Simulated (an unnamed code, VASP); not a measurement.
**TiNi: VASP beside the unnamed code**

Contents of INCAR:

```
SYSTEM = TiNi
ALGO = Normal
EDIFF = 1E-6
ENCUT = 520
GGA = PS
ISIF = 2
ISMEAR = -1
LASPH = .TRUE.
LCHARG = .FALSE.
LREAL = .FALSE.
LWAVE = .FALSE.
NBANDS = 18
NELM = 100
PREC = Accurate
SIGMA = 0.05
```

KPOINTS

```
k-points
0
G
  14 14 14
  0 0 0
```

The input POSCAR:

```
TiNi
1.0
    2.9880661300      0.0000000000      0.0000000000
    0.0000000000      2.9880661300      0.0000000000
    0.0000000000      0.0000000000      2.9880661300
Ti Ni
1 1
Direct
    0.5000000000      0.5000000000      0.5000000000
    0.0000000000      0.0000000000      0.0000000000
```

Input for the unnamed code:

```yaml
crystal:
  lattice:
    - [2.98806613, 0.0, 0.0]
    - [0.0, 2.98806613, 0.0]
    - [0.0, 0.0, 2.98806613]
  atoms:
    - { symbol: Ti, position: [0.5, 0.5, 0.5] }
    - { symbol: Ni, position: [0.0, 0.0, 0.0] }
kpoints:
  mp_grid: { grid: [14, 14, 14] }
  band_path:
    path:
      - [0.0, 0.0, 0.0]
      - [0.0, 0.5, 0.0]
      - [0.5, 0.5, 0.0]
      - [0.0, 0.0, 0.0]
      - [0.5, 0.5, 0.5]
      - [0.0, 0.5, 0.0]
      - [0.5, 0.5, 0.5]
      - [0.5, 0.5, 0.0]
    npoints: 5
scf:
  occupations: { method: fermi_dirac, width: 0.05 }
hamiltonian:
  xc: pbesol
  pseudopotentials: { kind: all_electron, lapw: { basis_error: 0.001 } }
output:
  forces: true
  stress: true
  eigenvalues: true
```

Alike in both runs: task single point; functional PBEsol; k mesh 14 × 14 × 14; occupations fermi-dirac, width 0.05 eV; no spin polarisation.

|  | VASP | unnamed code |
| --- | --- | --- |
| version | VASP 6.6.1 | unnamed code |
| potentials or method | VASP PAW PBE potentials, release 64 (Ti_sv, Ni) | all-electron LAPW, scalar-relativistic |
| plane-wave cutoff (eV) | 520 | see its input |

|  | VASP | unnamed code | unnamed code less VASP |
| --- | --- | --- | --- |
| pressure (GPa) | -3.1 | -3.0 | +0.11 |

The unnamed code ran all-electron here, so the differences hold the error of VASP's frozen core and of both bases.

Caveats: the PAW data sets were made with another functional, which shifts forces and pressure a little (VASP). Spin polarisation is off, so any magnetic state and its effect on volume and gap are missing.

Time and hardware:

- unnamed code: 24 s of wall time on 1 thread (processor not recorded), started by `dft run input.yaml --threads 1 --pin off --max-ram 2048MiB --backend cpu --events-out ev --progress --plain --runs-dir out`.

Each time is that of a single run on a shared host, so it is rough. A time includes anything else that the run computed. The unnamed code was a development build.
